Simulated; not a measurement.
Method: DFT PBE, scalar-relativistic, plane waves, PAW. Settings: cutoff 420 eV, Γ-centred meshes spaced at most about 0.3 Å⁻¹, and about 0.25 Å⁻¹ or finer for metals (2π included), Gaussian smearing. Spin is collinear.

All energies are static (0 K, no zero-point motion).

Compare these two cells of MnGe, each relaxed at this level.

A. (parallel moments up to 3.0 μB, with smaller opposite ones on Ge)

```cif
data_structure
_symmetry_space_group_name_H-M 'Fm-3m'
_symmetry_Int_Tables_number 225
_cell_length_a 5.0608
_cell_length_b 5.0608
_cell_length_c 5.0608
_cell_angle_alpha 90.000
_cell_angle_beta 90.000
_cell_angle_gamma 90.000
_cell_volume 129.61
loop_
_atom_site_label
_atom_site_type_symbol
_atom_site_symmetry_multiplicity
_atom_site_Wyckoff_symbol
_atom_site_fract_x
_atom_site_fract_y
_atom_site_fract_z
_atom_site_occupancy
Mn1 Mn 4 b 0.50000 0.00000 0.00000 1
Ge1 Ge 4 a 0.00000 0.00000 0.00000 1
```

B. (parallel moments up to 2.1 μB)

```cif
data_structure
_symmetry_space_group_name_H-M 'P2_13'
_symmetry_Int_Tables_number 198
_cell_length_a 4.7577
_cell_length_b 4.7577
_cell_length_c 4.7577
_cell_angle_alpha 90.000
_cell_angle_beta 90.000
_cell_angle_gamma 90.000
_cell_volume 107.69
loop_
_atom_site_label
_atom_site_type_symbol
_atom_site_symmetry_multiplicity
_atom_site_Wyckoff_symbol
_atom_site_fract_x
_atom_site_fract_y
_atom_site_fract_z
_atom_site_occupancy
Mn1 Mn 4 a 0.63652 0.13652 0.36348 1
Ge1 Ge 4 a 0.34296 0.84296 0.65704 1
```

Question: Which would you expect to be lower, and how large is the difference?

Answer: B is lower, by 283 meV/atom. A has the rock salt type, space group Fm-3m (No. 225), 16.2 Å³/atom and no gap on its mesh; B has the FeSi (B20) type, space group P2_13 (No. 198), 13.5 Å³/atom and no gap. Counting Ge atoms around Mn (those within 1.25 times the shortest such distance or 1.15 times the sum of covalent radii), A has Mn 6 and B has Mn 7. The denser one is the lower, and pressure would at first widen the difference. In A, Mn has 6 Ge at 2.53 Å; Ge is surrounded by 6 Mn at 2.53 Å. In B, Mn is surrounded by 4 Ge at 2.42–2.49 Å, 3 Ge at 2.67 Å and 6 Mn at 2.92 Å; Ge is surrounded by 4 Mn at 2.42–2.49 Å, 3 Mn at 2.67 Å and 6 Ge at 2.95 Å. Origin: A, invented; B, reached from a Materials Project cell.

Another magnetic order may lie lower. Cells relaxed within their symmetry can be saddle points.
